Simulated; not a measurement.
# NaFeAs (P4/nmm): band structure with PBEsol

Aim: the band structure of NaFeAs with PBEsol.

Everything below comes from runs of the program. Logs are shortened: lines on timing, memory, paths and dates and some standing lists are left out, and cuts for length are marked.

**1. The structure**

It takes space group P4/nmm (No. 129, tetragonal). Conventional cell: a = 3.877 Å, b = 3.877 Å, c = 7.322 Å, α = 90.00°, β = 90.00°, γ = 90.00°. Around As (site symmetry 4mm) lie 4 Fe at 2.49 Å. Fe (site symmetry -4m2) has 4 As at 2.49 Å and 4 Fe at 2.74 Å as nearest neighbours. Na (site symmetry 4mm) is surrounded by 5 As at 2.94 to 3.14 Å and 4 Fe at 3.26 Å.

The cell is a database's computed one.

**2. Band structure, PBEsol, non-collinear spin, ferromagnetic start, spin-orbit coupling**

Contents of input.yaml:

```yaml
crystal:
  lattice:
    - [3.87676772, 0.0, 0.0]
    - [0.0, 3.87676772, 0.0]
    - [0.0, 0.0, 7.32216623]
  atoms:
    - { symbol: As, position: [0.0, 0.5, 0.78628083] }
    - { symbol: As, position: [0.5, 0.0, 0.21371917] }
    - { symbol: Fe, position: [0.5, 0.5, 0.0], spin: 3.0, spin_axis: [1.732, 1.732, 1.732] }
    - { symbol: Fe, position: [0.0, 0.0, 0.0], spin: 3.0, spin_axis: [1.732, 1.732, 1.732] }
    - { symbol: Na, position: [0.5, 0.0, 0.6428157] }
    - { symbol: Na, position: [0.0, 0.5, 0.3571843] }
hamiltonian:
  xc: pbesol
  pseudopotentials: { kind: paw_fr }
magnetization:
  noncollinear: true
  spin_orbit: true
kpoints:
  mp_grid: { grid: [5, 5, 3] }
  band_path:
    path:
      - [[0.0, 0.0, 0.0], [0.0, 0.5, 0.0], [0.5, 0.5, 0.0], [0.0, 0.0, 0.0], [0.0, 0.0, 0.5], [0.0, 0.5, 0.5], [0.5, 0.5, 0.5], [0.0, 0.0, 0.5]]
      - [[0.0, 0.5, 0.0], [0.0, 0.5, 0.5]]
      - [[0.5, 0.5, 0.0], [0.5, 0.5, 0.5]]
    npoints: 14
scf:
  occupations: { method: fermi_dirac, width: 0.05 }
  n_extra_bands: 15
output:
  forces: true
  stress: true
  eigenvalues: true
  fatbands: true
```

Potentials or basis: built-in PAW.

Started as:

```bash
$ dft run input.yaml --threads 2 --pin off --max-ram 5632MiB --backend cpu --events-out ev --progress --plain --runs-dir out
```

Log:

```text
Warning: output.stress: scf.convergence.dr2_threshold = 1e-7 eV (the SCF's general default) is looser than the 6e-10 eV advised for a printed stress (1e-10 eV for each atom of the cell: 6). What an SCF threshold leaves in a stress goes as its square root, and in the free energy as the threshold itself, and one threshold admits the most on a small cell: of the crystals measured, under no hybrid functional and no lock of the moments, on runs that ended without the residual-converged pass, on stresses that held no estimate of that error, the worst erred by over 100 MPa in a component at 1e-7 eV an atom and by under 5 at 1e-10. Set scf.convergence.dr2_threshold to 6e-10 eV or tighter. The threshold is an SCF's pass mark: one that does not reach it within its budget of iterations ends unconverged, or closes short of it on a stop that the run arms, and scf.convergence.dr2_threshold's page says what that costs each kind of run
Warning: RAYON_NUM_THREADS=2 ignored (pool sized by the plan → 2); use --threads N
scf.n_extra_bands = 15 over 80 filled bands (N_el = 80.0): the run solves 95 bands
Engine: dft, x86_64-unknown-linux-gnu
Pseudopotentials: kind: paw_fr
Pseudopotential: As, paw_fr, valence charge 15, recommended cutoff 420 eV (normal), As.paw#standard-fr
Pseudopotential: Fe, paw_fr, valence charge 16, recommended cutoff 420 eV (normal), Fe.paw#standard-fr
Pseudopotential: Na, paw_fr, valence charge 9, recommended cutoff 420 eV (normal), Na.paw#standard-fr
Functional definition: PBEsol
  exchange = pbesol_x
  correlation = pbesol_c
Crystal: 6 atoms, lattice volume = 110.047 Å³
Basis set: ecut = 420 eV, 2153 PW (Γ), exchange–correlation on 54×54×100 points (8 copies of the dense FFT grid, shifted against one another)
Bands: 95, of which v1, the nominal top of the filled ones, is band 80 counted from 1 (79 counted from 0)
Symmetry: 2 space group operations + 2 with time reversal
Magnetic group: BNS 12.62 (UNI 69), of the structure as read, at distance tolerance 4.8e-5 Å
k-points: 24 of 75 (time reversal used)
Projection manifold: j_resolved (fully-relativistic pseudo-atomic orbitals)
Non-local potential: As, projectors of the file, l = 0: 2, l = 1: 4, l = 2: 6, l = 3: 2
Non-local potential: Fe, projectors of the file, l = 0: 3, l = 1: 4, l = 2: 6, l = 3: 2
Non-local potential: Na, projectors of the file, l = 0: 3, l = 1: 4, l = 2: 2
PAW form: soft (Blöchl's): semilocal exchange-correlation on the pseudo side does not see the compensation charge
PAW frozen core: As, regenerated for the run's functional, and the local potential with it (the file was generated under x = pbe(κ = 0.804, μ = 0.2195149727645171), c = pbe(β = 0.06672455060314922))
PAW frozen core: Fe, regenerated for the run's functional, and the local potential with it (the file was generated under x = pbe(κ = 0.804, μ = 0.2195149727645171), c = pbe(β = 0.06672455060314922))
PAW frozen core: Na, regenerated for the run's functional, and the local potential with it (the file was generated under x = pbe(κ = 0.804, μ = 0.2195149727645171), c = pbe(β = 0.06672455060314922))
PAW one-centre angular grid: As, 590 points (default); XC on 64 Gauss nodes
PAW one-centre angular grid: Fe, 590 points (default); XC on 64 Gauss nodes
PAW one-centre angular grid: Na, 110 points (default); XC on 96 Gauss nodes
Initial density: superposition of atomic densities (chi_scale 0.1, normalization cell, long waves kept (reshape's long-wave potential 0.17 eV rms))
Starting moments: Σ|m| = 6 μB on 2 of 6 sites
Initial wavefunctions: pseudopotential atomic-orbital guess
Functional: x = pbesol(κ = 0.804, μ = 0.12345679012345678), c = pbesol(β = 0.046)
SCF iter   1: F=—  HF=-21479.706003 eV  |F-HF|=—  |Δ(HF+E_count)|=         —  Δρ=1.24e-1  dr2=2.56e1  dr2_m=2.80e0  ethr=3.10e-3  |M|=3.28e0 ∫|m|=3.87e0 μB  |m|>n=0.0e0 m-floor=0.0e0 τ_xc=1.0e-14 mc-row=0.0e0  β_m=0.30  ⟨swp⟩=7.1  Hψ=10231  notcnv=0  defer=21
preconditioner: auto → Kerker (q_TF=auto, 2.587 Å⁻¹)  [metal: Δε(μ)=0.002 eV  Ē_g=6.168 eV  σ=0.050 eV  W_gap=0.01  n_scr=38 (ndim 8)  ℏωp=18.7 eV  f_vac=0.010  D(μ)=6.81/eV (n_scr^D=58)]
[... 38 lines left out ...]
Absolute magnetization: 4.6088 μB (∫|m|, with the PAW one-centre terms)
Moment direction: turned by 0.9701 rad
  site 0: m = (+0.0007, +0.0007, -0.0658) μB, |m| = 0.0658 μB  (R = 1.03 Å)
  site 1: m = (+0.0007, +0.0007, -0.0658) μB, |m| = 0.0658 μB  (R = 1.03 Å)
  site 2: m = (-0.0231, -0.0231, +2.0738) μB, |m| = 2.0741 μB  (R = 1.03 Å)
  site 3: m = (-0.0231, -0.0231, +2.0738) μB, |m| = 2.0741 μB  (R = 1.03 Å)
  site 4: m = (-0.0001, -0.0001, +0.0076) μB, |m| = 0.0076 μB  (R = 1.21 Å)
  site 5: m = (-0.0001, -0.0001, +0.0076) μB, |m| = 0.0076 μB  (R = 1.21 Å)
Free energy (F): -21477.428201 eV
Harris-Foulkes:  -21477.428201 eV  (|F-HF|=1.83e-8)
Internal energy: -21477.389539 eV  (E = F + TS)
E sigma→0 (E₀):  -21477.408870 eV
Entropy (-TS):   -0.038662 eV (-6.444 meV/atom)
Fermi energy:    9.386004 eV
--- Per-component energies (eV) ---
  E_band       = -1534.101126
  E_kinetic    = 1146.103846
  E_local      = -13434.238494  (includes V_loc(G=0)·N_el)
  E_nonlocal   = -657.726555
  E_hartree    = 6093.380359
  E_xc         = -466.273734
  E_vxc        = -557.934003  (∫ρ·V_xc dr)
  E_paw        = -6767.475509  (= ΣΔE_a)
  E_vpaw       = -217.072040  (= ΣTr[D̂ρ^β])
  E_aug_tail   = 0.001788  (compensation charges beyond the density's cutoff)
  E_ewald      = -7393.570718
  E_core_change = 2.409478  (= ΣΔE_core)
  E_smearing   = -0.038662  (= −TS)
  E_closure    = -0.000000  (closes the sum)
  Σ components = -21477.428201   (vs F -21477.428201, Δ=0.00e0)
--- Forces (eV/Å), atoms counted from 1 ---
  atom   1  As    -0.00001246    -0.00001246     0.99787253
  atom   2  As     0.00001246     0.00001246    -0.99787253
  atom   3  Fe     0.00000189    -0.00000189    -0.00000000
  atom   4  Fe    -0.00000189     0.00000189     0.00000000
  atom   5  Na     0.00000498     0.00000498     0.10400158
  atom   6  Na    -0.00000498    -0.00000498    -0.10400158
  max |Σ_I F_I| component: 9.92e-18 eV/Å
--- Stress (GPa, compression-positive) ---
       -6.262666       0.000026       0.000043
        0.000026      -6.262666       0.000043
        0.000056       0.000056      -5.343794
  P = ⅓ Tr σ = -5.9564 GPa (-59.564 kbar)
--- Band table (eV; the first three rows and the last of 24) ---
  k-point 0: bands = ["-78.4473", "-78.4304", "-76.0996", "-76.0812", "-45.4460", "-45.3719", "-44.7638", "-44.7581", "-44.2538", "-44.1679", "-42.6349", "-42.5581", "-42.4936", "-42.4909", "-42.4893", "-42.4868", "-42.1525", "-42.1380", "-41.9034", "-41.8069", "-26.3924", "-26.3921", "-26.3839", "-26.3836", "-26.3687", "-26.3686", "-26.3666", "-26.3665", "-25.6709", "-25.6705", "-25.6574", "-25.6569", "-25.6524", "-25.6523", "-25.6462", "-25.6461", "-25.6378", "-25.6378", "-25.6348", "-25.6348", "-14.7168", "-14.7135", "-14.6939", "-14.6907", "-14.5473", "-14.5424", "-14.5299", "-14.5290", "-14.5245", "-14.5200", "-14.5052", "-14.5041", "-2.5546", "-2.5446", "-1.5732", "-1.5370", "4.0720", "4.3143", "4.9788", "5.7242", "5.7469", "6.0739", "6.2516", "6.7904", "6.8666", "6.9960", "7.0964", "7.3877", "7.6143", "7.6397", "7.7005", "7.7337", "7.8907", "8.6080", "8.6580", "8.7098", "8.8862", "9.1740", "9.4366", "9.8972", "10.1736", "10.2341", "10.4976", "10.6277", "10.6750", "10.8966", "11.0189", "11.1554", "11.9369", "12.0292", "13.1025", "13.5977", "13.8450", "14.1445", "14.2882"]
  k-point 1: bands = ["-78.4473", "-78.4304", "-76.0996", "-76.0812", "-45.4460", "-45.3719", "-44.7638", "-44.7581", "-44.2538", "-44.1679", "-42.6350", "-42.5581", "-42.4935", "-42.4910", "-42.4893", "-42.4868", "-42.1526", "-42.1380", "-41.9034", "-41.8069", "-26.3924", "-26.3921", "-26.3839", "-26.3836", "-26.3688", "-26.3686", "-26.3666", "-26.3665", "-25.6709", "-25.6705", "-25.6574", "-25.6569", "-25.6524", "-25.6524", "-25.6462", "-25.6461", "-25.6379", "-25.6378", "-25.6349", "-25.6347", "-14.7167", "-14.7134", "-14.6940", "-14.6908", "-14.5473", "-14.5424", "-14.5296", "-14.5287", "-14.5245", "-14.5200", "-14.5055", "-14.5044", "-2.4900", "-2.4793", "-1.6719", "-1.6381", "4.3661", "4.7011", "4.8242", "5.6489", "5.7327", "5.7404", "6.2516", "6.7719", "6.8497", "7.0100", "7.1096", "7.5456", "7.6399", "7.6617", "7.7073", "7.7690", "7.8911", "8.3341", "8.6470", "8.6727", "8.7444", "8.8884", "9.1909", "9.2979", "10.1879", "10.2479", "10.4972", "10.6735", "10.8578", "10.9925", "11.7578", "11.8518", "12.0779", "12.1464", "13.0609", "13.4074", "13.5059", "13.7374", "14.2012"]
  k-point 2: bands = ["-78.4457", "-78.4320", "-76.0978", "-76.0830", "-45.4391", "-45.3792", "-44.7632", "-44.7586", "-44.2459", "-44.1764", "-42.6279", "-42.5657", "-42.4930", "-42.4903", "-42.4895", "-42.4871", "-42.1512", "-42.1394", "-41.8945", "-41.8165", "-26.3923", "-26.3920", "-26.3838", "-26.3835", "-26.3687", "-26.3686", "-26.3665", "-26.3665", "-25.6707", "-25.6703", "-25.6571", "-25.6567", "-25.6525", "-25.6525", "-25.6462", "-25.6462", "-25.6378", "-25.6377", "-25.6347", "-25.6347", "-14.7169", "-14.7136", "-14.6985", "-14.6952", "-14.5491", "-14.5444", "-14.5342", "-14.5321", "-14.5218", "-14.5202", "-14.5060", "-14.5050", "-2.3152", "-2.3013", "-1.4773", "-1.4426", "4.4006", "4.6404", "5.1199", "5.3875", "5.8160", "5.8659", "6.1250", "6.3293", "6.4296", "6.8684", "6.8778", "6.9105", "7.4594", "7.4674", "7.6139", "7.7305", "7.8506", "8.0397", "8.1390", "8.7719", "9.1660", "9.3053", "9.4545", "9.4645", "9.5685", "9.9122", "10.2181", "10.5189", "10.6949", "10.7977", "11.0439", "11.8674", "11.9118", "12.2039", "13.3465", "13.6560", "13.6921", "14.2006", "15.0089"]
  k-point 23: bands = ["-78.4396", "-78.4380", "-76.0912", "-76.0894", "-45.4150", "-45.4079", "-44.7611", "-44.7606", "-44.2145", "-44.2064", "-42.6045", "-42.5972", "-42.4909", "-42.4905", "-42.4882", "-42.4878", "-42.1458", "-42.1444", "-41.8579", "-41.8487", "-26.3917", "-26.3917", "-26.3832", "-26.3832", "-26.3686", "-26.3686", "-26.3664", "-26.3664", "-25.6698", "-25.6697", "-25.6559", "-25.6559", "-25.6530", "-25.6530", "-25.6465", "-25.6465", "-25.6374", "-25.6373", "-25.6343", "-25.6343", "-14.7165", "-14.7145", "-14.7129", "-14.7108", "-14.5527", "-14.5511", "-14.5458", "-14.5442", "-14.5182", "-14.5178", "-14.5127", "-14.5123", "-1.2083", "-1.1775", "-1.1032", "-1.0710", "4.4526", "4.6136", "4.7863", "4.9098", "5.9471", "6.0315", "6.1325", "6.2869", "6.3955", "6.4660", "6.7078", "6.7569", "6.9527", "7.0048", "7.0542", "7.1222", "7.4250", "7.7868", "8.0325", "8.1323", "8.2515", "8.3116", "8.3627", "8.4531", "9.2702", "9.4299", "9.7541", "9.9508", "9.9620", "9.9928", "10.8265", "10.8316", "12.0088", "12.4226", "12.8444", "13.2194", "13.4506", "13.9610", "13.9853"]
```

Wall time 3.6 min (2 threads of Intel Xeon Platinum 8375C at 2.90GHz (Ice Lake), shared host); peak memory 1.6 GiB.

Results:

| Quantity | Value |
| --- | --- |
| Free energy | -21477.4282 eV |
| Pressure | -6.0 GPa |
| Largest force | 0.998 eV/Å |
| Band gap on the k mesh | none (metal or under the smearing width) |
| Net moment | 4.11 μB per cell |
| Absolute moment | 4.61 μB per cell |

Forces on the atoms (eV/Å):
```
As   0.000  0.000  0.998
As   0.000  0.000 -0.998
Fe   0.000  0.000  0.000
Fe   0.000  0.000  0.000
Na   0.000  0.000  0.104
Na   0.000  0.000 -0.104
```

Levels at the corners of the path, in eV from the Fermi level:
```csv
point,band 76,band 77,band 78,band 79,band 80,band 81,band 82,band 83,band 84,band 85
Γ,-0.68,-0.50,-0.21,0.05,0.51,0.79,0.85,1.11,1.24,1.29
X,-0.66,-0.57,-0.57,-0.36,-0.36,0.04,0.04,0.78,0.78,1.14
M,-1.59,-1.27,-1.27,-1.22,-1.22,-0.24,-0.24,0.35,0.35,0.60
Γ,-0.68,-0.50,-0.21,0.05,0.51,0.79,0.85,1.11,1.24,1.29
Z,-0.71,-0.63,-0.50,-0.20,-0.19,0.81,0.87,1.11,1.29,1.42
R,-0.57,-0.49,-0.49,0.03,0.03,0.09,0.09,1.15,1.15,1.34
A,-1.59,-1.24,-1.24,-1.15,-1.15,-0.09,-0.09,0.30,0.30,0.60
Z,-0.71,-0.63,-0.50,-0.20,-0.19,0.81,0.87,1.11,1.29,1.42
X,-0.66,-0.57,-0.57,-0.36,-0.36,0.04,0.04,0.78,0.78,1.14
R,-0.57,-0.49,-0.49,0.03,0.03,0.09,0.09,1.15,1.15,1.34
M,-1.59,-1.27,-1.27,-1.22,-1.22,-0.24,-0.24,0.35,0.35,0.60
A,-1.59,-1.24,-1.24,-1.15,-1.15,-0.09,-0.09,0.30,0.30,0.60
```

Moments on the atoms (μB; x, y, z):
```
As   0.00  0.00 -0.03
As   0.00  0.00 -0.03
Fe  -0.02 -0.02  1.98
Fe  -0.02 -0.02  1.98
Na   0.00  0.00  0.01
Na   0.00  0.00  0.01
```

Caveat: only a ferromagnetic start was run, and an antiferromagnetic order may lie lower in energy; the PAW data sets come from PBE, with cores solved anew for the run's functional, which leaves a small shift of forces and pressure; the thresholds are loose for stress.
